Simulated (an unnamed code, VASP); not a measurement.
# CdSe (P6_3mc) in two plane-wave programs, part 2 of 2

Wanted: the spread between two codes on one cell, functional and k mesh. The cell is taken from a series of runs on this material, whose earlier steps may have relaxed, scaled, displaced or heated it; both programs get it as it stands.

VASP 6.6.1 and the unnamed code.

So far: Starting point; the unnamed code: relaxation of cell and atoms, PBEsol; VASP: relaxation of cell and atoms, PBEsol.

## Step 3: VASP: relaxation of cell and atoms, PBEsol (continued)

Level of this step: VASP Kohn-Sham DFT of a periodic cell, PBEsol, VASP PAW PBE potentials, recommended; plane waves and PAW (Cd, Se) (VASP).

Numbers of over 12 decimals in the logs are rounded to 6 here.

OUTCAR, selected parts (step 3):

```text
 ion  position               nearest neighbor table
   1  0.667  0.333  0.500-   4 2.66   4 2.66   4 2.66   3 2.67
   2  0.333  0.667  1.000-   3 2.66   3 2.66   3 2.66   4 2.67
   3  0.667  0.333  0.876-   2 2.66   2 2.66   2 2.66   1 2.67
   4  0.333  0.667  0.376-   1 2.66   1 2.66   1 2.66   2 2.67

----------------------------------------------------------------------------------------

  volume of cell :     115.9748

  direct lattice vectors                    reciprocal lattice vectors
     4.346085400  0.000000000  0.000000000     0.230092119  0.132843749  0.000000000
    -2.173042700  3.763820300  0.000000000     0.000000000  0.265687498  0.000000000
     0.000000000  0.000000000  7.089839900     0.000000000  0.000000000  0.141046909

 Following reciprocal coordinates:
            Coordinates               Weight
  0.000000  0.000000  0.000000      1.000000
  0.142857 -0.000000  0.000000      6.000000
  0.285714 -0.000000  0.000000      6.000000
  0.428571 -0.000000  0.000000      6.000000
  0.142857  0.142857  0.000000      6.000000
  0.285714  0.142857  0.000000     12.000000
  0.428571  0.142857  0.000000      6.000000
  0.285714  0.285714  0.000000      6.000000
  0.000000  0.000000  0.250000      2.000000
  0.142857 -0.000000  0.250000     12.000000
  0.285714 -0.000000  0.250000     12.000000
  0.428571 -0.000000  0.250000     12.000000
  0.142857  0.142857  0.250000     12.000000
  0.285714  0.142857  0.250000     24.000000
  0.428571  0.142857  0.250000     12.000000
  0.285714  0.285714  0.250000     12.000000
  0.000000  0.000000  0.500000      1.000000
  0.142857 -0.000000  0.500000      6.000000
  0.285714 -0.000000  0.500000      6.000000
  0.428571 -0.000000  0.500000      6.000000
[...]
18      -0.3830      2.00000
     19       3.9634      0.00000
     20       4.6903      0.00000
     21       5.9027      0.00000
     22       5.9252      0.00000

 k-point    16 :       0.2857    0.2857    0.2500
  band No.  band energies     occupation
      1     -11.3936      2.00000
      2     -11.3454      2.00000
      3      -7.0244      2.00000
      4      -6.9707      2.00000
      5      -6.9336      2.00000
      6      -6.8988      2.00000
      7      -6.7942      2.00000
      8      -6.7940      2.00000
      9      -6.7557      2.00000
     10      -6.7428      2.00000
     11      -6.4172      2.00000
     12      -6.3091      2.00000
     13      -3.3175      2.00000
     14      -3.0995      2.00000
     15      -1.9732      2.00000
     16      -1.0737      2.00000
     17      -0.9835      2.00000
     18      -0.4797      2.00000
     19       4.6339      0.00000
     20       5.0626      0.00000
     21       5.6027      0.00000
     22       6.7117      0.00000

 k-point    17 :       0.0000    0.0000    0.5000
  band No.  band energies     occupation
      1     -11.6360      2.00000
      2     -11.6360      2.00000
      3      -7.0817      2.00000
      4      -7.0817      2.00000
      5      -7.0817      2.00000
      6      -7.0817      2.00000
      7      -6.9234      2.00000
      8      -6.9234      2.00000
      9      -6.7437      2.00000
     10      -6.7437      2.00000
     11      -6.7437      2.00000
     12      -6.7437      2.00000
     13      -1.9242      2.00000
     14      -1.9242      2.00000
     15       0.3692      2.00000
     16       0.3692      2.00000
     17       0.3692      2.00000
     18       0.3692      2.00000
     19       3.0351      0.00000
     20       3.0351      0.00000
     21       6.5089      0.00000
     22       6.5089      0.00000

 k-point    18 :       0.1429   -0.0000    0.5000
  band No.  band energies     occupation
      1     -11.5895      2.00000
      2     -11.5895      2.00000
      3      -7.0563      2.00000
      4      -7.0563      2.00000
      5      -7.0544      2.00000
      6      -7.0544      2.00000
      7      -6.9045      2.00000
      8      -6.9045      2.00000
      9      -6.7429      2.00000
     10      -6.7429      2.00000
     11      -6.7281      2.00000
     12      -6.7281      2.00000
     13      -2.0364      2.00000
     14      -2.0364      2.00000
     15      -0.2253      2.00000
     16      -0.2253      2.00000
     17       0.1645      2.00000
     18       0.1645      2.00000
     19       3.7262      0.00000
     20       3.7262      0.00000
     21       5.8437      0.00000
     22       5.8437      0.00000

------------------------ aborting loop because EDIFF is reached ----------------------------------------

  FORCE on cell =-STRESS in cart. coord.  units (eV):
  Direction    XX          YY          ZZ          XY          YZ          ZX
  --------------------------------------------------------------------------------------
  augment    56.03387    56.03388    56.06220     0.00001     0.00000    -0.00000
  -------------------------------------------------------------------------------------
  Total       -0.0011656     -0.0011656     -0.0017173      0.0000000      0.0000000      0.0000000
  in kB       -0.0165024     -0.0165024     -0.0243127      0.0000000      0.0000000      0.0000000
  external PRESSURE =      -0.0191058 kB  Pullay stress =       0.0000000 kB

 VOLUME and BASIS-vectors are now :
 -----------------------------------------------------------------------------
  energy-cutoff  :      600.00
  volume of cell :      113.17
      direct lattice vectors                 reciprocal lattice vectors
     4.310857499  0.000000000  0.000000000     0.231972409  0.133929335  0.000000000
    -2.155428750  3.733312045  0.000000000     0.000000000  0.267858670  0.000000000
     0.000000000  0.000000000  7.031630373     0.000000000  0.000000000  0.142214529

 POSITION                                       TOTAL-FORCE (eV/Angst)
 -----------------------------------------------------------------------------------
      2.15543      1.24444      3.51558         0.000000     -0.000000      0.003693
     -0.00000      2.48887      7.03140         0.000000     -0.000000      0.003693
      2.15543      1.24444      6.15896         0.000000      0.000000     -0.003693
     -0.00000      2.48887      2.64314        -0.000000     -0.000000     -0.003693
 -----------------------------------------------------------------------------------
    total drift:                               -0.000013      0.000007     -0.000382

  FREE ENERGIE OF THE ION-ELECTRON SYSTEM (eV)
  ---------------------------------------------------
  free  energy   TOTEN  =       -12.3515169226 eV

  energy  without entropy=      -12.3515169226  energy(sigma->0) =      -12.35151692

 reached required accuracy - stopping structural energy minimisation

[... 6 further parts left out ...]
```

CONTCAR:

```
CdSe
   1.00000000000000
     4.3108574993321485    0.0000000000000000    0.0000000000000000
    -2.1554287496660742    3.7333120446417474    0.0000000000000000
     0.0000000000000000    0.0000000000000000    7.0316303732033703
  Cd              Se
     2     2
Direct
     0.6666666699999979    0.3333333300000021    0.4999669003294867
     0.3333333300000021    0.6666666699999979    0.9999669003294867
     0.6666666699999979    0.3333333300000021    0.8758930996705092
     0.3333333300000021    0.6666666699999979    0.3758930996705092
```

## Step 4: Comparison

Known differences besides the potentials themselves: the data sets hold 72 valence electrons in the unnamed code (on its PAW soft_1 files) and 36 in VASP; the cutoff is 420 eV in the unnamed code and 600 eV in VASP; the unnamed code makes its cores anew for this functional, VASP keeps those of its PBE data sets; the unnamed code adds a Pulay correction to the stress that steers its cell, VASP none. Total energies have different zeros and are not compared.

Compared:

| quantity | unnamed code | VASP | difference |
| --- | --- | --- | --- |
| volume (Å³) | 112.62 | 113.17 | -0.48 % |
| edge a after relaxation, in the typed setting (Å) | 4.303 | 4.311 | -0.17 % |
| edge c after relaxation, in the typed setting (Å) | 7.022 | 7.032 | -0.14 % |

## Step 5: What came out

* difference in volume (relaxation of cell and atoms, PBEsol): -0.48 %

The difference in volume is -0.48 % (relaxation of cell and atoms, PBEsol), within the 1.2 % picked in this series as the mark of a large difference, as far as the stopping tolerances let one tell. The data sets hold unlike numbers of valence electrons (72 in the unnamed code and 36 in VASP), so part of the differences may come from the potentials. Such differences can come from data sets, numerical settings and the points named under the comparisons, not from the functional's error against experiment.

What the underlying runs cost (cell relaxation, PBEsol, CdSe, 4 atoms, k-mesh 7×7×4), on shared hosts:

| program | cutoff | hardware | wall time |
| --- | --- | --- | --- |
| VASP | 600 eV | 1 MPI rank of an x86-64 processor (model not recorded) | not given |
| unnamed code | 420 eV | 4 threads of Arm Neoverse N1 | 20 s |

[Lines on the potential files, build, host, timing and source positions are cut from VASP's logs without a mark.]

[Logs are printed without paths, hosts, clocks, repeated set-up lines and the standing remarks that a program may print on its own settings, such as how far it seeks lower states.]

[Hosts, paths, dates, database ids (printed as entryN), source tags and the programs' standing remarks are cut or masked in the printed files.]

[VASP runs that did not converge can be left out without a line of their own.]
